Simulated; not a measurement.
# LiZnBO3, one structure, two calculations

Cell: a computed structure from the Materials Project (it need not be an observed phase), atoms as given.

```xyz
24
Lattice="5.0633 0.0000 0.0000 2.5307 4.3877 0.0000 0.1150 -0.0611 11.5025" Properties=species:S:1:pos:R:3 pbc="T T T"
Li    4.1990    1.4989    5.3789
Li    4.2599    1.6016    3.2559
Li    3.3635    2.7682    7.8926
Li    3.3889    2.8442    0.7401
Zn    5.9667    1.4114    7.5954
Zn    1.7697    0.0298   10.0887
Zn    6.7962    2.9485    4.3080
Zn    6.0244    4.3149    1.0447
B     6.8167    2.8847   10.0555
B     1.7300    0.0254    4.3108
B     5.9535    4.2631    7.2406
B     0.9310    1.4524    1.3874
O     6.1202    1.7623    9.6026
O     3.1232    0.1723    4.2057
O     4.0641    1.1169    7.1942
O     4.5993    1.5054    1.4402
O     6.6805    3.1167    6.9134
O     1.5490    0.2632    1.0281
O     6.1262    3.9860   10.5424
O     0.9097    1.1572    4.4041
O     3.1338    2.8760   10.0411
O     3.6916    3.1356    4.3189
O     4.6058    4.2011    7.5745
O     1.6725    2.5913    1.7152
```

Atoms are numbered from 1 in the order listed; like atoms form one site, named after its first atom.

First run. Level of theory: DFT, PBE, plane waves and PAW, scalar-relativistic, 420 eV cutoff, Γ-centred 5×5×2 k-points, Fermi–Dirac smearing 0.02 eV.

```csv
site,atom,V_zz (10²¹ V/m²),η
Zn5,5,4.58,0.10
Zn8,8,4.15,0.13
B9,9,2.66,0.08
B10,10,2.44,0.01
O14,14,6.26,0.18
O16,16,6.76,0.26
O17,17,5.55,0.96
O18,18,5.79,0.72
O19,19,-8.35,0.41
O20,20,6.34,0.04
O21,21,-6.41,0.95
O22,22,6.65,0.25
O23,23,6.37,0.80
O24,24,-6.20,0.88
```

Second run. The same atoms and settings, except that the functional is r2SCAN and the cutoff is 500 eV.

(1) What does the second run give?

Answers

(1) 

```
site  atom   V_zz     η  change of V_zz
 Zn5     5   4.60  0.09           +0.02
 Zn8     8   4.19  0.12           +0.04
  B9     9   2.78  0.08           +0.12
 B10    10   2.59  0.01           +0.15
 O14    14   6.26  0.17            0.00
 O16    16   6.77  0.31           +0.01
 O17    17   5.59  0.97           +0.04
 O18    18   5.79  0.75            0.00
 O19    19  -8.26  0.43           +0.09
 O20    20   6.35  0.03           +0.01
 O21    21  -6.54  0.89           -0.13
 O22    22   6.64  0.22           -0.01
 O23    23   6.39  0.83           +0.02
 O24    24  -6.28  0.87           -0.08
```

The largest change of V_zz is on B10, from 2.44 to 2.59. The whole tensor moves most on O20, by 0.33 along its most changed direction. In per cent, |V_zz| changes by 0 to +1 on Zn, +5 to +6 on B, -1 to +2 on O (all sites that start above 0.5). The table leaves out 10 of the 24 sites, with |V_zz| up to 12.73; their tensors move by 0.22 at most along any direction. The statements above cover all sites.

For the first run: With these PAW files V_zz is typically within 2 to 3 % of all-electron values, but misses above 10 % occur on Li.
For the second run: At this cell the r2SCAN pressure is -6 GPa, so with r2SCAN the cell would shrink if it were relaxed. The entry's cell may itself be off. The largest force is 0.5 eV/Å, so the atoms aren't at the calculated equilibrium and relaxing them would move these values. With these PAW files V_zz is typically within 2 to 3 % of all-electron values, but misses above 10 % occur on Li, Zn.

Time and hardware: of two timed runs behind this (inputs of 24 atoms), the shorter needed 1.7 min of wall time and the longer 3.4 min, on one thread of Arm Neoverse V2. Launch command: `dft run input.yaml --threads 1 --pin off --max-ram 2560MiB --backend cpu --events-out ev --progress --plain --runs-dir out`. The hosts were shared with other jobs. The program was a development build.
